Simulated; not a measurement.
A first try at a check of forces and pressure against finite differences of BAs (distorted cell), using the DFT code, driven from Python.

Script `bas_fdcheck.py`:
```python
"""Forces and pressure of BAs against finite differences of the energy with displaced atoms."""

import dft as az
import numpy as np

vectors0 = np.array([
    [-0.07166, 2.35727, 2.37475],
    [2.31809, -0.0514, 2.35449],
    [2.27143, 2.29035, -0.00474],
])
sites = [
    ("B", (0.99203, 0.97478, 0.01551)),
    ("As", (0.25766, 0.25551, 0.23367)),
]


def build(cell):
    crystal = az.Crystal(lattice=az.Lattice.of(cell))
    for symbol, position in sites:
        crystal = crystal.atom(symbol, position)
    return crystal


def main() -> None:
    def solve(crystal):
        return (
            crystal.calculation()
            .functional(az.Functional.PBE)
            .occupations(az.OccupationsMethod.FIXED)
            .basis(540, xc_grid=2)  # a bare number is in eV
            .kpoints(6, 6, 6)  # sampling of the Brillouin zone
            .scf(tolerance=1e-09)
            .forces()  # eV per angstrom
            .stress()
            .run(threads=1)
        ).report


    centre = solve(build(vectors0))
    start = build(vectors0)
    # central difference: F = -(E(+h) - E(-h)) / 2h
    print(f"force on atom 0 along y: analytic {centre['forces_ev_ang'][0][1]:.4f} eV/A")
    for h in (0.004, 0.016):
        shift = np.eye(3)[1] * h @ np.linalg.inv(vectors0)
        plus, minus = (solve(start.move(0, to=np.array(sites[0][1]) + sign * shift))["lagrangian_ev"] for sign in (1, -1))
        print(f"  step {h} A: numerical {-(plus - minus) / (2 * h):.4f} eV/A")
    # P = -dF/dV; the difference feels the change of the plane-wave count with the cell
    volume = abs(np.linalg.det(vectors0))
    larger, smaller = (solve(build(vectors0 * (1 + sign * 0.005) ** (1 / 3)))["lagrangian_ev"] for sign in (1, -1))
    numerical = -(larger - smaller) / (0.01 * volume) * 160.21766
    print(f"pressure: analytic {np.trace(centre['stress_gpa']) / 3:.3f}, numerical {numerical:.3f} GPa")


if __name__ == "__main__":
    main()
```

```console
$ python bas_fdcheck.py
DeckWarning: output.stress: scf.convergence.dr2_threshold = 1e-9 eV is looser than the 2e-10 eV advised for a printed stress (1e-10 eV for each atom of the cell: 2). What an SCF threshold leaves in a stress goes as its square root, and in the free energy as [...]
RunWarning: iter 1: σ=0 fill of 9 bands saw a band overlap (occupied 12.9143 eV > unoccupied 12.6109 eV) — on an unconverged iterate often a transient of an unconverged empty band; one that stands at the close is told there (band_overlap_at_count); if the run [...]
RunWarning: the bands overlap at the fill by count (9 filled at each k-point of a channel): the highest filled level, 12.936270 eV at k-index 0, stands 0.3213 eV over the lowest empty one, 12.614984 eV at k-index 108, so that a fill of the lowest levels lies [...]
force on atom 0 along y: analytic -0.7937 eV/A
  step 0.004 A: numerical -0.7937 eV/A
  step 0.016 A: numerical -0.7935 eV/A
pressure: analytic 10.968, numerical 10.972 GPa
```
(Warnings from the package without file and line, shortened, repeats left out.)

The script ran to its end, but the result can't be trusted. Why?

The fault: fixed occupations, though the bands overlap at this level of theory. The change:

```diff
--- before
+++ after
@@ -28,3 +28,3 @@
             .functional(az.Functional.PBE)
-            .occupations(az.OccupationsMethod.FIXED)
+            .occupations("fermi_dirac", width=0.1)
             .basis(540, xc_grid=2)  # a bare number is in eV
```

After the fix:

```console
$ python bas_fdcheck.py
DeckWarning: output.stress: scf.convergence.dr2_threshold = 1e-9 eV is looser than the 2e-10 eV advised for a printed stress (1e-10 eV for each atom of the cell: 2). What an SCF threshold leaves in a stress goes as its square root, and in the free energy as the threshold itself, and one threshold admits the most on a small cell: of the crystals measured, under no hybrid functional and no lock of the moments, on runs that ended without the residual-converged pass, on stresses that held no [...]
force on atom 0 along y: analytic -0.7744 eV/A
  step 0.004 A: numerical -0.7744 eV/A
  step 0.016 A: numerical -0.7742 eV/A
pressure: analytic 10.881, numerical 10.884 GPa
```
(Warnings from the package without file and line, shortened.)

Caveats:
- The mesh is modest for a metal, so energies can be off by several to tens of meV an atom and pressures by half a GPa or more; differences at equal mesh fare better.
- Pressure is positive in compression.
- The cell is a database structure, distorted on purpose.
- The central difference errs as the square of the step, so the shorter step is the fairer test; what remains comes from the finite grid and the SCF threshold.
- It ran for 29 s on 1 thread of Intel(R) Xeon(R) Processor @ 2.30GHz, on a shared host, peak memory 0.55 GiB.
